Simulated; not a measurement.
TiO: how the energy converges with the cutoff

TiO, P1, a = 2.852 Å, b = 2.887 Å, c = 5.637 Å, α, β, γ = 90.6°, 89.0°, 120.3°. The program: PBE, PAW, cutoff varied, Γ-centred 12×12×6 mesh on 4 atoms, Gaussian smearing 0.10 eV; no spin polarisation. Single points at one geometry with displaced atoms, the cutoff alone changed; ΔE is the energy at zero smearing over the run at 600 eV. The runs up to 350 eV lie under the cutoff recommended for these PAW datasets.

| cutoff (eV) | ΔE (meV/atom) |
| --- | --- |
| 200 | ? |
| 250 | 1445.48 |
| 300 | 303.18 |
| 350 | 51.14 |
| 420 | 3.93 |

Assume ΔE falls exponentially with the cutoff, fit y = ln ΔE against x, the cutoff in eV, to the other rows, and predict the missing value.

y = 7.276, 5.714, 3.935, 1.369. Means x = 330.0, y = 4.5735; Σ(Δx)² = 15800, ΣΔxΔy = -551.6; the slope is their ratio. y = 16.09 − 0.03491 x, a factor of ten per 66 eV. At 200 eV this gives ΔE = 9027.22 meV/atom. The run gave 5656.12, a ratio of 1.60. Between neighbouring rows the decay runs from a factor of ten per 63 eV to one per 84 eV, so one exponential is only a rough guide.

This form isn't the usual stable structure of the compound.

9 further runs of this set didn't finish or converge.

Cost: 6 runs of about 3.4 core-minutes in all, on Arm Neoverse V1 (shared hosts).